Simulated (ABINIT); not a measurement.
A calculation with ABINIT 10.8.3 (patched build) of ZrS3 (native input, structure from a POSCAR):

The input run.abi:

```
pp_dirpath "./"
pseudos "Zr.GGA_PBE-JTH.xml, S.GGA_PBE-JTH.xml"

structure "poscar:POSCAR"
natom 8
chkprim 0
chksymtnons 0
tolsym 1.0e-6

ecut 20.0
pawecutdg 40.0
pawxcdev 0

kptopt 1
ngkpt 5 7 3
nshiftk 1
shiftk 0.0 0.0 0.0

ixc 11

nband 36
occopt 3
tsmear 0.05 eV

nstep 100
tolvrs 1.0e-9

iomode 3
prtwf 0
prtden 0
prteig 0
prtebands 0
enunit 2
```

Contents of POSCAR:

```
ZrS3
1.0
    5.1784842734      0.0000000000      0.0000000000
    0.0000000000      3.6516246600      0.0000000000
   -1.1882176588      0.0000000000      9.1208161970
Zr S
2 6
Direct
    0.7152415500      0.2500000000      0.3482132700  Zr
    0.2847584500      0.7500000000      0.6517867300  Zr
    0.4766156600      0.7500000000      0.1761873800  S
    0.5233843400      0.2500000000      0.8238126200  S
    0.7621364200      0.7500000000      0.5527937500  S
    0.2378635800      0.2500000000      0.4472062500  S
    0.1257356200      0.2500000000      0.8240944100  S
    0.8742643800      0.7500000000      0.1759055900  S
```

Potentials or basis: JTH PAW PBE v2.0.

Command:

```bash
$ mpirun --bind-to none -np 4 abinit run.abi > log 2>&1
```

The cell comes from a database or a generator and needn't be the stable form of this composition.

Q: Write the same calculation in another form: ASE script, Cartesian positions.

A: As run:

File run.py:

```python
import json, os
import numpy as np
from ase.units import GPa
from ase.calculators.abinit import Abinit, AbinitProfile
from ase.io import read

atoms = read('ZrS3.xyz')

profile = AbinitProfile(command='mpirun --bind-to none -np 4 abinit', pp_paths=[os.path.abspath('pseudos')])
params = dict(
    pps='pawxml', xc='PBE',
    chksymtnons=0,
    tolsym=1e-06,
    ecut=544.2277,
    pawecutdg=1088.4554,
    pawxcdev=0,
    kptopt=1,
    ngkpt=[5, 7, 3],
    nshiftk=1,
    shiftk=[0.0, 0.0, 0.0],
    ixc=11,
    nband=36,
    occopt=3,
    tsmear=0.05,
    nstep=100,
    tolvrs=1e-09,
    prtwf=0,
    prtden=0,
)

atoms.calc = Abinit(profile=profile, directory='run', **params)
energy = atoms.get_potential_energy()
forces = atoms.get_forces()
stress = atoms.get_stress()
print(f'energy {energy:.6f} eV')
print('forces (eV/A)')
print(np.round(forces, 5))
print('stress (GPa, Voigt, tension positive)', np.round(stress / GPa, 4))
json.dump(dict(energy=energy, forces=forces.tolist(), stress=stress.tolist(), cell=atoms.cell.tolist(), frac=atoms.get_scaled_positions(wrap=False).tolist()), open('results.json', 'w'))
```

Contents of ZrS3.xyz:

```xyz
8
Lattice="5.1784842734 0.0000000000 0.0000000000 0.0000000000 3.6516246600 0.0000000000 -1.1882176588 0.0000000000 9.1208161970" Properties=species:S:1:pos:R:3 pbc="T T T"
Zr     3.2901139619      0.9129061650      3.1759892330
Zr     0.7001526527      2.7387184950      5.9448269640
S      2.2587977436      2.7387184950      1.6069727092
S      1.7314688710      0.9129061650      7.5138434878
S      3.2898721697      2.7387184950      5.0419301886
S      0.7003944449      0.9129061650      4.0788860084
S     -0.3280835997      0.9129061650      7.5164136426
S      4.3183502143      2.7387184950      1.6044025544
```

Potentials or basis: JTH PAW PBE v2.0.

The run is started by

```sh
$ python run.py
```

Both were run:

|  | native input, structure from a POSCAR | ASE script, Cartesian positions |
| --- | --- | --- |
| Pressure | 0.8 GPa | 0.8 GPa |
| Largest force | 0.319 eV/Å | 0.319 eV/Å |
| Band gap on the k mesh | 1.16 eV, indirect (least direct gap 1.20 eV) | 1.16 eV, indirect (least direct gap 1.20 eV) |
| Valence electrons inside the program's atomic spheres | Zr 8.94; S 3.59, 3.61, 3.58 | Zr 8.94; S 3.59, 3.61, 3.58 |

Keys that steer only the numerical path or the files written may differ.

Caveat: an odd mesh through Γ misses points on the zone boundary, where band edges often lie; this functional lacks dispersion, which binds the layers, so the pressure and a relaxed spacing across them are unreliable.

Timing: of two timed runs behind this (PBE single point; inputs of 8 atoms), the shorter took 81 s of wall time and the longer 82 s, on 4 MPI ranks of Arm Neoverse V2. The hosts were shared with other jobs.
